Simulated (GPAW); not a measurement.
The system is HfTe2.

```xyz
3
Lattice="3.9924 0.0000 0.0000 -1.9962 3.4575 0.0000 0.0000 0.0000 7.0324" Properties=species:S:1:pos:R:3 pbc="T T T"
Hf    0.0000    0.0000    0.0000
Te    1.9962    1.1525    5.2933
Te    0.0000    2.3050    1.7391
```

The cell is a database's computed one.

```yaml
Program: GPAW 26.7.0
Task: relaxation of cell and atoms
Functional: BLYP
Dispersion: D4
Potentials_or_basis: PAW data sets generated in the run's folder for this functional
Cutoff: 600 eV
Basis: pw
k_mesh: 8 × 8 × 4
Occupations: fermi-dirac, width 0.05 eV
Spin: no spin polarisation
```

At the start: pressure 0.2 GPa; volume 32.36 Å³/atom.

Q: Where does the relaxation end?

A: Over 22 steps the energy falls by 14.8 meV/atom and the volume is 30.46 Å³/atom (-5.9 %); space group P-3m1 (No. 164, to 0.05 Å).

The path:
```tsv
step	energy change (eV)	largest force (eV/Å)	pressure (GPa)	volume (Å³)
1	0.0000	0.3361	0.17	97.07
2	-0.0022	0.3007	0.03	97.11
3	-0.0058	0.2372	-0.21	97.14
4	-0.0096	0.1594	-0.49	97.13
5	-0.0132	0.0859	-0.73	96.98
6	-0.0170	0.0339	-0.85	96.63
7	-0.0213	0.0125	-0.83	96.08
8	-0.0266	0.0216	-0.65	95.33
9	-0.0322	0.0585	-0.31	94.36
10	-0.0368	0.1043	0.09	93.23
11	-0.0402	0.1144	0.36	92.19
12	-0.0432	0.0582	0.32	91.41
13	-0.0439	0.0582	0.01	90.94
14	-0.0439	0.0544	0.02	90.94
15	-0.0440	0.0472	0.04	90.94
16	-0.0441	0.0374	0.07	90.95
17	-0.0442	0.0262	0.09	90.97
18	-0.0443	0.0150	0.12	91.01
19	-0.0443	0.0056	0.12	91.06
20	-0.0444	0.0010	0.11	91.13
21	-0.0445	0.0041	0.08	91.24
22	-0.0445	0.0031	0.03	91.37
```

Final structure:
```yaml
crystal:
  lattice:
    - [3.98954, -0.00002, -0.00004]
    - [-1.99478, 3.45503, 0.00004]
    - [-0.00006, 0.00004, 6.62870]
  atoms:
    - { symbol: Hf, position: [0.00000, 0.00000, 0.00000] }
    - { symbol: Te, position: [0.66666, 0.33334, 0.73524] }
    - { symbol: Te, position: [0.33334, 0.66666, 0.26476] }
```

Caveat: the real-space grid changes only in steps as the cell moves.

Run time: the BLYP+D4 cell relaxation behind this (3 atoms in its input) took 28 min on one thread of Intel Xeon Platinum 8175M (Skylake/Cascade Lake). The host was shared with other jobs, which can slow a run.
